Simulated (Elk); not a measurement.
## Deep levels in HoPd3

```
Ho Pd
1.0
     4.06200    0.00000    0.00000
     0.00000    4.06200    0.00000
     0.00000    0.00000    4.06200
Ho Pd
1 3
Direct
  0.00000 0.00000 0.00000
  0.00000 0.50000 0.50000
  0.50000 0.00000 0.50000
  0.50000 0.50000 0.00000
```

Atoms are numbered in the order listed.

The cell comes from COD entry 1523781, which wasn't checked; take it as a given geometry.

Where the f shell is localised, expect the real compound to differ from this run without U.

Runs of this kind can end on a higher state of the open shell or of the magnetic order, so this needn't be the ground state of the method.

Computed with Elk 11.2.3 with local patches, DFT, PBE, all-electron APW+lo, Dirac cores, scalar-relativistic bands.

The runs use a Γ-centred 7×7×7 k mesh, Fermi–Dirac smearing of 0.0272 eV, R·Kmax = 8 on the mean sphere radius, lmax = 10, spin-polarised from start moments Ho1 up, ending with a cell moment of 3.81 μB; no run of a second program bears this one out, and levels, gaps and moments can depend on Elk's basis and start.

Levels are Kohn–Sham eigenvalues in eV below the Fermi level. Cores are solved by the Dirac equation on point nuclei, without Breit or QED terms; the bands are scalar-relativistic. These are initial-state values: measured binding energies are usually larger (except deep s levels of the heaviest atoms), while splittings and shifts carry over better.

Pd2 (sphere radius 2.41 bohr, 44.66 e inside): 1s 24152.0, 2s 3524.6, 2p1/2 3269.1, 2p3/2 3109.7, 3s 634.52, 3p1/2 533.71, 3p3/2 505.92, 3d3/2 327.50, 3d5/2 321.96

Question: List the core levels of Ho1.

Answer: 1s 55436.3, 2s 9266.9, 2p1/2 8819.1, 2p3/2 7962.1, 3s 2069.7, 3p1/2 1873.99, 3p3/2 1695.00, 3d3/2 1359.80, 3d5/2 1320.70, 4s 408.38, 4p1/2 330.65, 4p3/2 290.40, 4d3/2 162.49, 4d5/2 155.17.

Question: What are the spin–orbit splittings of the core shells of Ho1?

Answer: 2p 857.0 eV, 3p 179.0 eV, 3d 39.1 eV, 4p 40.2 eV, 4d 7.3 eV.

Cost: the Elk run behind this (4 atoms in its input) took 6 min on one thread (processor not recorded).
